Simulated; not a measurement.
## ScPt: a fit and a missing row

ScPt, Pm-3m, a = 3.284 Å. The structure is a COD entry; whether it is the stable form wasn't checked. The program: r2SCAN, PAW, 500 eV, Γ-centred 14×14×14 mesh on 2 atoms, Gaussian smearing 0.10 eV; no spin polarisation. Symmetry fixes shape and atoms, so the cell is only scaled; pressure is positive in compression.

```tsv
V (Å³/atom)	P (GPa)
15.589	25.43
16.120	17.50
16.652	10.71
17.183	4.93
17.715	0.00
18.246	-4.18
18.778	-7.72
19.486	?
```

Problem. Take V0 = 17.715 Å³/atom, fit the third-order Birch–Murnaghan form to the other rows, and predict the missing pressure.

Solution. With the Eulerian strain f = ½[(V0/V)^(2/3) − 1] and y = P/[3f(1 + 2f)^(5/2)], the form is the line y = B0 + 1.5 B0 (B0′ − 4) f. Rows (f, y): 0.04448, 154.0; 0.03246, 153.6; 0.02106, 152.9; 0.01027, 152.1; -0.00975, 150.1; -0.01905, 148.9. Means f = 0.01325, y = 151.93; Σ(Δf)² = 0.002987, ΣΔfΔy = 0.2438; the slope is their ratio. y = 150.9 + 81.62 f GPa, so B0 = 150.9 GPa and B0′ = 4 + 2 × (81.62)/(3 × 150.9) = 4.36. At V = 19.486, f = -0.03077, y = 148.39 and P = -11.69 GPa. The run gave -11.61 GPa, so the fit is 0.08 GPa too low, a small miss on the scale of the series. The form still works here, 22 % of the fitted range beyond its end.

Spin–orbit coupling is left out, which can shift energies with elements as heavy as these.

Wall time of the runs with 2 atoms in the input, where recorded: r2SCAN single point (7 runs), 6.7 to 12 s each; r2SCAN cell relaxation, 38 s. They ran on one thread of Arm Neoverse V2 or Intel Xeon Platinum 8259CL (Skylake/Cascade Lake). This isn't a like-for-like benchmark. The hosts were shared, so the times are rough. The program was a development build.
